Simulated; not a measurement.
An input for the program (TaC):

File run.py:

```python
import json

import ase.io
import numpy as np

import dft as az

atoms = ase.io.read("POSCAR", format="vasp")

calculation = (
    az.Crystal.from_ase(atoms)
    .calculation()
    .basis(xc_grid=1)
    .kpoints(10, 10, 10)
    .functional(exchange="slater", correlation="vwn5")
    .pseudopotentials(kind="paw", accuracy="standard", xc_functional="lda")
    .occupations(method="fixed")
    .forces()
    .stress()
    .band_table(publish=True)
)
outcome = calculation.run(threads=2, events_out="events.jsonl")

report = outcome.report
for line in open("events.jsonl"):
    event = json.loads(line)
    if event["event"] == "scf_iter":
        d = event["data"]
        print(f"SCF {d['iter']:3d}  HF = {d['harris_foulkes_ev']:.6f} eV  dr2 = {d['dr2_ev']:.2e} eV")
    elif event["event"] in ("relax_step", "md_step"):
        d = event["data"]
        print(f"{event['event']} {d['step']:3d}  E = {d['lagrangian_ev']:.6f} eV")
np.set_printoptions(precision=5, suppress=True, linewidth=110)
print("converged:", report["converged"], "after", report["n_iterations"], "iterations")
print(f"free energy {report['free_energy_ev']:.6f} eV, Fermi level {report['fermi_energy_ev']:.4f} eV")
for key in ("band_edges_ev", "magnetization_mub", "site_moments_mub", "site_moments_nc_mub", "forces_ev_ang",
                "stress_gpa"):
    if report.get(key) is not None:
        print(key, np.array(report[key]), sep="\n")
```

The input POSCAR:

```
TaC
1.0
    0.0000000000      2.2230000000      2.2230000000
    2.2230000000      0.0000000000      2.2230000000
    2.2230000000      2.2230000000      0.0000000000
Ta C
1 1
Direct
    0.0000000000      0.0000000000      0.0000000000
    0.5000000000      0.5000000000      0.5000000000
```

Potentials or basis: JTH PAW LDA.

Command:

```console
$ python run.py
```

Problem. How does this run end?

Solution. The run stopped without a result. It printed:

Output:

```text
Traceback (most recent call last):
  File "run.py", line 22, in <module>
  [frames inside libraries left out]
dft.RefusalError: inconsistent input (scf.occupations.method, magnetization): a σ = 0 step fill (method: fixed, or a smearing width below the step floor) cannot realise an odd electron count (17) without a locked total moment — the per-k integer fill puts the same N_el/2 bands in each spin channel; set magnetization.spin_polarized: true with magnetization.spin_locking.lock_magnetization: hard and an odd magnetization.initial_magnetization (the unpaired electron then fills one channel), or use a smearing method with a finite width, such as fermi_dirac
```

Timing: the SVWN5 single point behind this (2 atoms in its input) lasted 0.64 s of wall time on 2 threads of Arm Neoverse V2. The host was shared with other jobs. The program was a development build.
